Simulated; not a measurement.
Structure: CdS (wurtzite), at its r2SCAN minimum. It is hexagonal, P6_3mc (No. 186); a = 4.165 Å, c = 6.766 Å in the conventional setting, 25.41 Å³ an atom. Cd is surrounded by 4 S at 2.54–2.55 Å; S is surrounded by 4 Cd at 2.54–2.55 Å.

The questions ask for values computed with an electronic-structure code on this geometry. No magnetic order and no zero-point or thermal motion.

(1) Is there a gap with PBE, and of what kind?

(2) How does the gap change from PBE to r2SCAN (12×12×4)?

(3) How does the gap change from PBE to HSE06 (6×6×4)?

(4) What does G0W0@PBE with 303 empty bands, a screening cutoff of 120 eV and a 6×6×2 mesh give?

(5) Roughly how does the cost of the PBE0 run (6×6×4) compare with r2SCAN's (12×12×4)?

(6) How strongly does the crystal screen a field with clamped ions (r2SCAN)?

(7) What do these levels agree on?

(8) How do these values compare with experiment?

Answers

(1) PBE gives a direct gap of 1.17 eV at Γ.

(2) With r2SCAN the gap is 1.63 eV and direct, at Γ. The gap differs by +0.46 eV from PBE's.

(3) With HSE06 the gap is 2.19 eV and direct, at Γ. The gap differs by +1.02 eV from PBE's.

(4) 1.92 eV (PBE's gap over the path plus the quasiparticle shift read on the mesh). Over the mesh points the PBE gap of 1.17 eV becomes a quasiparticle gap of 1.92 eV (direct at Γ), a change of +0.75 eV. Renormalisation factors Z lie between 0.73 and 0.78. No extrapolation in bands, cutoff or mesh was made for G0W0.

(5) About 6 times as much (5 core-minutes against 50 core-seconds, on 2 threads of Arm Neoverse V1, on a shared host).

(6) The clamped-ion dielectric constant comes out as 5.38 along x and y, 5.45 along z. Born charges, averaged over directions: Cd +2.17, S -2.17 e.

(7) r2SCAN covers 45 % of the step from PBE to HSE06, while HSE06 needs about 6 times r2SCAN's rough cost (on a coarser mesh). Among these functionals the gap stays direct.

(8)
Comparison with experiment:
- Gap, measured 2.44 eV (direct): PBE 1.17 (-1.27), r2SCAN 1.63 (-0.81), HSE06 2.19 (-0.25), PBE0 2.83 (+0.39), PBE+SOC 1.16 (-1.28) eV. Source: 2.44 eV (direct optical gap from Tauc plot of (alpha h nu)^2; UV-Vis diffuse reflectance, Tauc plot; powder; Tauc-plot gap from powder absorption of snowflake-like CdS particles; excitonic effects not separated; “Electric double layer-mediated polarization field for optimizing photogenerated carrier dynamics and thermodynamics”, 2023, pmc:10275871).
Measured gaps include zero-point and thermal shifts, optical ones also the exciton binding, and spin-orbit coupling, which only the levels marked +SOC hold. Reports marked as nanostructured, strained, doped, implanted or mixed samples, and transport gaps, were set aside.

With a shallow d shell on the cation, G0W0 converges slowly in bands and cutoff, so these values are in doubt.
